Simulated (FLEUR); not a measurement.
# CdO (Monteponite) (Fm-3m) in FLEUR: further runs

Aim: see how the results for CdO (Monteponite) move with the level of theory and the settings. Levels: LDA exchange alone (X-alpha), revPBE. Tasks: density of states, equation of state.

Everything below comes from runs of FLEUR MaX-R8.1 (patched build s14). Logs are shortened: lines on timing, memory, paths and dates and some standing lists are left out, and cuts for length are marked.

### 1 The crystal as given

It takes space group Fm-3m (No. 225, cubic). Conventional cell: a = 4.699 Å, b = 4.699 Å, c = 4.699 Å, α = 90.00°, β = 90.00°, γ = 90.00°. Around Cd (site symmetry m-3m) lie 6 O at 2.35 Å. Around O (site symmetry m-3m) lie 6 Cd at 2.35 Å.

### 2 Density of states, LDA exchange alone (X-alpha) (cell strained at random at fixed volume)

Input file inp.xml:

```xml
<?xml version="1.0" encoding="UTF-8" standalone="no"?>
<fleurInput fleurInputVersion="0.39">
   <comment>
      CdO                                                                                                 
   </comment>
   <calculationSetup>
      <cutoffs Kmax="3.5" Gmax="17.5" GmaxXC="17.5" numbands="0"/>
      <scfLoop itmax="60" minDistance="0.00001" maxIterBroyd="15" imix="Anderson" alpha="0.05" precondParam="0.0" spinf="2.0"/>
      <coreElectrons ctail="T" frcor="F" kcrel="0" coretail_lmax="0"/>
      <xcFunctional name="x-a" relativisticCorrections="F"/>
      <magnetism jspins="1"/>
      <soc l_soc="F" theta="0.0" phi="0.0" spav="F"/>
      <expertModes spex="0" secvar="F"/>
      <geometryOptimization l_f="F" forcealpha="1.0" forcemix="BFGS" epsdisp="0.00001" epsforce="0.00001"/>
      <ldaU l_linMix="F" mixParam="0.05" spinf="1.0"/>
   </calculationSetup>
   <cell>
      <bzIntegration valenceElectrons="26.0" mode="hist" fermiSmearingEnergy="0.00183747">
         <kPointListSelection listName="default-1"/>
         <!-- k-points included here -->
         <xi:include xmlns:xi="http://www.w3.org/2001/XInclude" href="kpts.xml"> </xi:include>
      </bzIntegration>
      <!-- symmetry operations included here -->
      <xi:include xmlns:xi="http://www.w3.org/2001/XInclude" href="sym.xml"> </xi:include>
      <bulkLattice scale="1.0">
         <bravaisMatrix>
            <row-1>    0.0702297816946344     4.5012010171468519     4.4211314315214247</row-1>
            <row-2>    4.5268672773711689     0.1291419936290394     4.3622192195870202</row-2>
            <row-3>    4.5916055149477151     4.5070270427889927     0.0644037560524926</row-3>
         </bravaisMatrix>
      </bulkLattice>
   </cell>
   <atomSpecies>
      <species name="Cadmium (Cd)" element="Cd" atomicNumber="48">
         <mtSphere radius="2.45" gridPoints="811" logIncrement="0.016"/>
         <atomicCutoffs lmax="9" lnonsphr="7"/>
         <electronConfig flipSpins="F">
            <coreConfig>(1s1/2) (2s1/2) (2p1/2) (2p3/2) (3s1/2) (3p1/2) (3p3/2) (3d3/2) (3d5/2)</coreConfig>
            <valenceConfig>(4s1/2) (4p1/2) (4p3/2) (5s1/2) (4d3/2) (4d5/2)</valenceConfig>
         </electronConfig>
         <energyParameters s="5" p="5" d="4" f="4"/>
         <lo type="SCLO" l="0" n="4" eDeriv="0"/>
         <lo type="SCLO" l="1" n="4" eDeriv="0"/>
         <lo type="SCLO" l="1" n="4" eDeriv="1"/>
         <lo type="SCLO" l="2" n="4" eDeriv="2"/>
         <lo type="SCLO" l="3" n="4" eDeriv="2"/>
      </species>
      <species name="Oxygen (O)" element="O" atomicNumber="8">
         <mtSphere radius="1.59" gridPoints="527" logIncrement="0.02"/>
         <atomicCutoffs lmax="6" lnonsphr="4"/>
         <electronConfig flipSpins="F">
            <coreConfig>(1s1/2)</coreConfig>
            <valenceConfig>(2s1/2) (2p1/2) (2p3/2)</valenceConfig>
            <stateOccupation state="(2p1/2)" spinUp="0.666667" spinDown="0.666667"/>
            <stateOccupation state="(2p3/2)" spinUp="1.333333" spinDown="1.333333"/>
         </electronConfig>
         <energyParameters s="2" p="2" d="3" f="4"/>
         <lo type="SCLO" l="0" n="2" eDeriv="2"/>
         <lo type="SCLO" l="1" n="2" eDeriv="2"/>
         <lo type="SCLO" l="2" n="3" eDeriv="2"/>
      </species>
   </atomSpecies>
   <atomGroups>
      <atomGroup species="Cadmium (Cd)">
         <relPos label="                   1">.0000000000 .0000000000 .0000000000</relPos>
         <force calculate="T" relaxXYZ="TTT"/>
      </atomGroup>
      <atomGroup species="Oxygen (O)">
         <relPos label="                   2">1.000/2.000 1.000/2.000 1.000/2.000</relPos>
         <force calculate="T" relaxXYZ="TTT"/>
      </atomGroup>
   </atomGroups>
   <output dos="F" band="F" slice="F">
      <checks vchk="F" cdinf="F"/>
      <bandDOS minEnergy="-.5*Htr" maxEnergy="0.5*Htr" sigma="0.015" storeEVData="T"/>
      <vacuumDOS vacdos="F" integ="F" star="F" nstars="0" locx1="0.0" locy1="0.0" locx2="0.0" locy2="0.0" nstm="0" tworkf="0.0"/>
      <unfoldingBand unfoldBand="F" supercellX="1" supercellY="1" supercellZ="1"/>
      <plotting iplot="0" polar="F">
         <plot TwoD="T" vec1="  1.0  0.0  0.0" vec2="  0.0  1.0  0.0" vec3="  0.0  0.0  1.0" zero="  0.0  0.0  0.0" file="plot"/>
      </plotting>
      <chargeDensitySlicing numkpt="0" minEigenval="0.0" maxEigenval="0.0" nnne="0" pallst="F"/>
      <specialOutput eonly="F"/>
      <magneticCircularDichroism mcd="F" energyLo="-10.0" energyUp="0.0"/>
   </output>
  <!-- We include the file relax.xml here to enable relaxations (see documentation) -->
  <xi:include xmlns:xi="http://www.w3.org/2001/XInclude" href="relax.xml"> <xi:fallback/> </xi:include>
</fleurInput>
```

Input file crystal.txt:

```
CdO
&input cartesian=F /
0.0371640000  2.3819330000  2.3395620000
2.3955150000  0.0683390000  2.3083870000
2.4297730000  2.3850160000  0.0340810000
1.8897261246
1.0 1.0 1.0

2
48 0.0000000000  0.0000000000  0.0000000000
8 0.5000000000  0.5000000000  0.5000000000

&kpt div1=6 div2=6 div3=6 gamma=T /
```

Input file inp.xml (dos):

```
<?xml version="1.0" encoding="UTF-8" standalone="no"?>
<fleurInput fleurInputVersion="0.39">
   <comment>
      CdO                                                                                                 
   </comment>
   <calculationSetup>
      <cutoffs Kmax="3.5" Gmax="17.5" GmaxXC="17.5" numbands="0"/>
      <scfLoop itmax="60" minDistance="0.00001" maxIterBroyd="15" imix="Anderson" alpha="0.05" precondParam="0.0" spinf="2.0"/>
      <coreElectrons ctail="T" frcor="F" kcrel="0" coretail_lmax="0"/>
      <xcFunctional name="x-a" relativisticCorrections="F"/>
      <magnetism jspins="1"/>
      <soc l_soc="F" theta="0.0" phi="0.0" spav="F"/>
      <expertModes spex="0" secvar="F"/>
      <geometryOptimization l_f="F" forcealpha="1.0" forcemix="BFGS" epsdisp="0.00001" epsforce="0.00001"/>
      <ldaU l_linMix="F" mixParam="0.05" spinf="1.0"/>
   </calculationSetup>
   <cell>
      <bzIntegration valenceElectrons="26.0" mode="hist" fermiSmearingEnergy="0.00183747">
         <kPointListSelection listName="default-1"/>
         <!-- k-points included here -->
         <xi:include xmlns:xi="http://www.w3.org/2001/XInclude" href="kpts.xml"> </xi:include>
      </bzIntegration>
      <!-- symmetry operations included here -->
      <xi:include xmlns:xi="http://www.w3.org/2001/XInclude" href="sym.xml"> </xi:include>
      <bulkLattice scale="1.0">
         <bravaisMatrix>
            <row-1>    0.0702297816946344     4.5012010171468519     4.4211314315214247</row-1>
            <row-2>    4.5268672773711689     0.1291419936290394     4.3622192195870202</row-2>
            <row-3>    4.5916055149477151     4.5070270427889927     0.0644037560524926</row-3>
         </bravaisMatrix>
      </bulkLattice>
   </cell>
   <atomSpecies>
      <species name="Cadmium (Cd)" element="Cd" atomicNumber="48">
         <mtSphere radius="2.45" gridPoints="811" logIncrement="0.016"/>
         <atomicCutoffs lmax="9" lnonsphr="7"/>
         <electronConfig flipSpins="F">
            <coreConfig>(1s1/2) (2s1/2) (2p1/2) (2p3/2) (3s1/2) (3p1/2) (3p3/2) (3d3/2) (3d5/2)</coreConfig>
            <valenceConfig>(4s1/2) (4p1/2) (4p3/2) (5s1/2) (4d3/2) (4d5/2)</valenceConfig>
         </electronConfig>
         <energyParameters s="5" p="5" d="4" f="4"/>
         <lo type="SCLO" l="0" n="4" eDeriv="0"/>
         <lo type="SCLO" l="1" n="4" eDeriv="0"/>
         <lo type="SCLO" l="1" n="4" eDeriv="1"/>
         <lo type="SCLO" l="2" n="4" eDeriv="2"/>
         <lo type="SCLO" l="3" n="4" eDeriv="2"/>
      </species>
      <species name="Oxygen (O)" element="O" atomicNumber="8">
         <mtSphere radius="1.59" gridPoints="527" logIncrement="0.02"/>
         <atomicCutoffs lmax="6" lnonsphr="4"/>
         <electronConfig flipSpins="F">
            <coreConfig>(1s1/2)</coreConfig>
            <valenceConfig>(2s1/2) (2p1/2) (2p3/2)</valenceConfig>
            <stateOccupation state="(2p1/2)" spinUp="0.666667" spinDown="0.666667"/>
            <stateOccupation state="(2p3/2)" spinUp="1.333333" spinDown="1.333333"/>
         </electronConfig>
         <energyParameters s="2" p="2" d="3" f="4"/>
         <lo type="SCLO" l="0" n="2" eDeriv="2"/>
         <lo type="SCLO" l="1" n="2" eDeriv="2"/>
         <lo type="SCLO" l="2" n="3" eDeriv="2"/>
      </species>
   </atomSpecies>
   <atomGroups>
      <atomGroup species="Cadmium (Cd)">
         <relPos label="                   1">.0000000000 .0000000000 .0000000000</relPos>
         <force calculate="T" relaxXYZ="TTT"/>
      </atomGroup>
      <atomGroup species="Oxygen (O)">
         <relPos label="                   2">1.000/2.000 1.000/2.000 1.000/2.000</relPos>
         <force calculate="T" relaxXYZ="TTT"/>
      </atomGroup>
   </atomGroups>
   <output dos="T" band="F" slice="F">
      <checks vchk="F" cdinf="F"/>
      <bandDOS minEnergy="-0.8*Htr" maxEnergy="0.5*Htr" sigma="0.005" storeEVData="T"/>
      <vacuumDOS vacdos="F" integ="F" star="F" nstars="0" locx1="0.0" locy1="0.0" locx2="0.0" locy2="0.0" nstm="0" tworkf="0.0"/>
      <unfoldingBand unfoldBand="F" supercellX="1" supercellY="1" supercellZ="1"/>
      <plotting iplot="0" polar="F">
         <plot TwoD="T" vec1="  1.0  0.0  0.0" vec2="  0.0  1.0  0.0" vec3="  0.0  0.0  1.0" zero="  0.0  0.0  0.0" file="plot"/>
      </plotting>
      <chargeDensitySlicing numkpt="0" minEigenval="0.0" maxEigenval="0.0" nnne="0" pallst="F"/>
      <specialOutput eonly="F"/>
      <magneticCircularDichroism mcd="F" energyLo="-10.0" energyUp="0.0"/>
   </output>
  <!-- We include the file relax.xml here to enable relaxations (see documentation) -->
  <xi:include xmlns:xi="http://www.w3.org/2001/XInclude" href="relax.xml"> <xi:fallback/> </xi:include>
</fleurInput>
```

Potentials or basis: all-electron, FLAPW.

Started as:

```
$ inpgen -f crystal.txt -profile veryFastHighL
$ # inp.xml edited to the form shown
$ fleur
$ # inp.xml edited to the form shown
$ fleur   # second run, on inp.xml (dos)
```

The program printed:

```text
Welcome to FLEUR        (www.flapw.de)
      MaX-Release 8.1          (www.max-centre.eu)

 ========== k-point set info ==========
 Selected k-point list: default-1
 k-point list type: mesh
 6 x 6 x 6
 Number of k points: 112

 ------------Calculation Setup---------------------------
 Number of OMP-threads    :            1
 Number of basis functions:          205
 Approximate size of matrices (H+S) per k-point:         0.001 GB
 --------------------------------------------------------
 Iteration:     1   Distance:      22.32565493 me/bohr^3
 Iteration:     2   Distance:      18.42168479 me/bohr^3
 Iteration:     3   Distance:       6.57497284 me/bohr^3
 Iteration:     4   Distance:       5.11158071 me/bohr^3
 Iteration:     5   Distance:       1.54025150 me/bohr^3
 Iteration:     6   Distance:       0.83246551 me/bohr^3
 Iteration:     7   Distance:       0.41892561 me/bohr^3
 Iteration:     8   Distance:       0.06229792 me/bohr^3
 Iteration:     9   Distance:       0.04690073 me/bohr^3
 Iteration:    10   Distance:       0.00566570 me/bohr^3
 Iteration:    11   Distance:       0.00608336 me/bohr^3
 Iteration:    12   Distance:       0.00031838 me/bohr^3
 Iteration:    13   Distance:       0.00010165 me/bohr^3
 Iteration:    14   Distance:       0.00002581 me/bohr^3
 Iteration:    15   Distance:       0.00000216 me/bohr^3

 ********************************************************************
 Run finished successfully
 Stop message:
   all done
 ********************************************************************
```

output (dos):

```text
Welcome to FLEUR        (www.flapw.de)
      MaX-Release 8.1          (www.max-centre.eu)

 ========== k-point set info ==========
 Selected k-point list: default-1
 k-point list type: mesh
 6 x 6 x 6
 Number of k points: 112

 ------------Calculation Setup---------------------------
 Number of OMP-threads    :            1
 Number of basis functions:          205
 Approximate size of matrices (H+S) per k-point:         0.001 GB
 --------------------------------------------------------
 Makedos:           1
 Local                          1          11
 Local                          2          11
 Local                          3          11
 Local                          4          11
 Local                          5          11
 Local                          6          11
 Local                          7          11
 Local                          8          11
 Local                          9          11
 Local                         10          11
 Local                         11          11
 Smooth:           1
 WriteDos:           1
Local.1               Total                INT                  Sym                  MT:1s                MT:1p                MT:1d                MT:1f                MT:2s                MT:2p                MT:2d                MT:2f
 done:Local.1

 Note: DOS data (together with different weights) is also stored in the banddos.hdf file.
       A convenient way of extracting and plotting the data from that file is by making use of the

 ********************************************************************
 Run finished successfully
 Stop message:
   Charge density postprocessing done.
 ********************************************************************
```

out.xml (last iteration):

```text
<iteration numberForCurrentRun="   15" overallNumber="   15">
         <energyParameters units="Htr">
            <atomicEP atomType="1" spin="1" branch="5s" branchLowest="-3.38" branchHighest="1.47" value="0.1760500255"/>
            <atomicEP atomType="1" spin="1" branch="5p" branchLowest="-1.95" branchHighest="2.16" value="0.3339852418"/>
            <atomicEP atomType="1" spin="1" branch="4d" branchLowest="-13.95" branchHighest="0.17" value="0.0565942238"/>
            <atomicEP atomType="1" spin="1" branch="4f" branchLowest="-9.99" branchHighest="2.30" value="0.6480896775"/>
            <loAtomicEP atomType="1" spin="1" branch="4s" branchLowest="-26.39" branchHighest="-3.38" value="-3.3885797613"/>
            <loAtomicEP atomType="1" spin="1" branch="4p" branchLowest="-21.55" branchHighest="-1.95" value="-1.9688782049"/>
            <loAtomicEP atomType="1" spin="1" branch="4p" branchLowest="-21.55" branchHighest="-1.95" value="-1.9688782049"/>
            <loAtomicEP atomType="1" spin="1" branch="4d" branchLowest="-13.95" branchHighest="0.17" value="0.0466943601"/>
            <loAtomicEP atomType="1" spin="1" branch="4f" branchLowest="-9.99" branchHighest="2.30" value="0.6480877103"/>
            <atomicEP atomType="2" spin="1" branch="2s" branchLowest="-18.11" branchHighest="0.45" value="-0.3422982292"/>
            <atomicEP atomType="2" spin="1" branch="2p" branchLowest="-9.99" branchHighest="0.93" value="0.1342830876"/>
            <atomicEP atomType="2" spin="1" branch="3d" branchLowest="-9.99" branchHighest="4.88" value="0.4668848253"/>
            <atomicEP atomType="2" spin="1" branch="4f" branchLowest="-9.99" branchHighest="8.41" value="0.6274358200"/>
            <loAtomicEP atomType="2" spin="1" branch="2s" branchLowest="-18.11" branchHighest="0.45" value="-0.3422982292"/>
            <loAtomicEP atomType="2" spin="1" branch="2p" branchLowest="-9.99" branchHighest="0.93" value="0.1340300654"/>
            <loAtomicEP atomType="2" spin="1" branch="3d" branchLowest="-9.99" branchHighest="4.88" value="0.4668837037"/>
         </energyParameters>
         <eigenvalues>
            <eigenvaluesAt spin="1" ikpt="1" k_x="0.00000000" k_y="0.00000000" k_z="0.00000000">
[... 54 lines left out ...]
            <spinDependentCharge spin="1" total="56.0000000" interstitial="2.7640406" mtSpheres="53.2359594"/>
            <totalCharge value="55.9999999989"/>
         </allElectronCharges>
         <totalEnergy                                    value="    -5660.6541368710" units="Htr">
            <sumOfEigenvalues                            value="    -3384.3424636033">
               <coreElectrons value="-3366.7700831618"/>
               <valenceElectrons value="-17.5723804414"/>
            </sumOfEigenvalues>
            <densityCoulombPotentialIntegral value="-9114.6147601939"/>
            <densityEffectivePotentialIntegral value="-9318.0125921985"/>
            <chargeDenXCDenIntegral value="-152.5483740059"/>
            <FockExchangeEnergyValence value="0.0000000000"/>
            <FockExchangeEnergyCore value="0.0000000000"/>
            <atomTypeDependentContributions atomType="1">
               <electronNucleiInteractionDifferentMTs value="6770.5220619158"/>
               <MadelungTerm value="-23.0801437658"/>
            </atomTypeDependentContributions>
            <atomTypeDependentContributions atomType="2">
               <electronNucleiInteractionDifferentMTs value="87.1277119194"/>
               <MadelungTerm value="-3.7385937624"/>
            </atomTypeDependentContributions>
            <tkbTimesEntropy value="0.0000565692"/>
            <freeEnergy value="-5660.6541934402"/>
            <extrapolationTo0K value="-5660.6541651556"/>
         </totalEnergy>
         <densityConvergence units="me/bohr^3">
            <chargeDensity spin="1" distance="0.0000021588"/>
         </densityConvergence>
      </iteration>
```

It took 22 s on 1 thread of Intel Xeon 6975P-C (Granite Rapids), shared host; peak memory 0.08 GiB.

Results:

| Property | Result |
| --- | --- |
| Free energy | -154034.2477 eV |
| Band gap on the k mesh | none (metal or under the smearing width) |
| Valence electrons inside the program's atomic spheres | Cd 18.29; O 4.95 (radii Cd 2.45, O 1.59 bohr) |

States per cell in windows of 1 eV (zero at the Fermi level; states under -8 eV left out):
| from (eV) | total | MT:1d | MT:2p | INT | MT:1s | MT:1p | MT:2s |
| --- | --- | --- | --- | --- | --- | --- | --- |
| -8.0 | 3.14 | 2.40 | 0.24 | 0.43 | 0.05 | 0.02 | 0.00 |
| -7.0 | 6.16 | 5.50 | 0.18 | 0.42 | 0.01 | 0.02 | 0.02 |
| -6.0 | 0.69 | 0.65 | 0.00 | 0.02 | 0.00 | 0.00 | 0.01 |
| -5.0 | 0.29 | 0.07 | 0.10 | 0.08 | 0.03 | 0.01 | 0.00 |
| -4.0 | 1.81 | 0.41 | 0.60 | 0.49 | 0.20 | 0.06 | 0.04 |
| -3.0 | 1.17 | 0.13 | 0.61 | 0.32 | 0.02 | 0.07 | 0.01 |
| -2.0 | 1.74 | 0.22 | 1.02 | 0.40 | 0.01 | 0.06 | 0.01 |
| -1.0 | 0.98 | 0.17 | 0.60 | 0.18 | 0.00 | 0.01 | 0.00 |
| 0.0 | 0.03 | 0.00 | 0.01 | 0.01 | 0.00 | 0.00 | 0.00 |
| 1.0 | 0.10 | 0.00 | 0.03 | 0.03 | 0.02 | 0.00 | 0.01 |
| 2.0 | 0.14 | 0.00 | 0.05 | 0.05 | 0.02 | 0.01 | 0.01 |
| 3.0 | 0.39 | 0.01 | 0.11 | 0.13 | 0.09 | 0.03 | 0.03 |
| 4.0 | 0.89 | 0.01 | 0.20 | 0.30 | 0.24 | 0.08 | 0.04 |

Core levels (eV from the Fermi level):
| atom | levels |
| --- | --- |
| 1 Cd | 1s1/2 -26470.5, 2s1/2 -3924.3, 2p1/2 -3655.0, 2p3/2 -3462.8, 3s1/2 -726.0, 3p1/2 -618.0, 3p3/2 -583.7, 3d3/2 -391.7, 3d5/2 -384.7 |
| 2 O | 1s1/2 -500.5 |

Caveat: the k mesh is coarse (spacing up to 0.39 Å⁻¹), so the values aren't converged; the plane-wave cutoff is short for the small spheres of the light atoms, so energies, forces and moduli aren't converged.

(Continued in part 2 of 2.)
